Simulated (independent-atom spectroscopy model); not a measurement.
**Ba₃SrTa₂O₉: microprobe k-ratios**

Material: Ba₃SrTa₂O₉, density 7.291 g/cm³ (from a cell in the Crystallography Open Database). k-ratios are calculated against notional pure-element standards by Monte Carlo with 8000 tracks; absorption is included, secondary fluorescence is not, and H to Be give no line. Absorption of lines under 1 keV comes from tables that are poor there, so their k-ratios are uncertain by tens of per cent; lines near an edge of the matrix are ill-defined too.

Beam 25 keV at normal incidence, take-off angle 52.5°.

```
 line  mass share (%)  k-ratio  k / mass fraction  escaping fraction  mean depth (nm)
Ba Lα            41.0    0.367               0.90               0.82              520
Sr Lα             8.7   0.0464               0.53               0.35              580
Ta Lα            36.0    0.321               0.89               0.92              450
 O Kα            14.3   0.0597               0.42               0.15              620
```

Run: 13 s of CPU time on 1 thread of Intel(R) Xeon(R) Processor @ 2.60GHz (shared host), peak memory 0.87 GiB. The time includes the standards where they had not yet been cached.
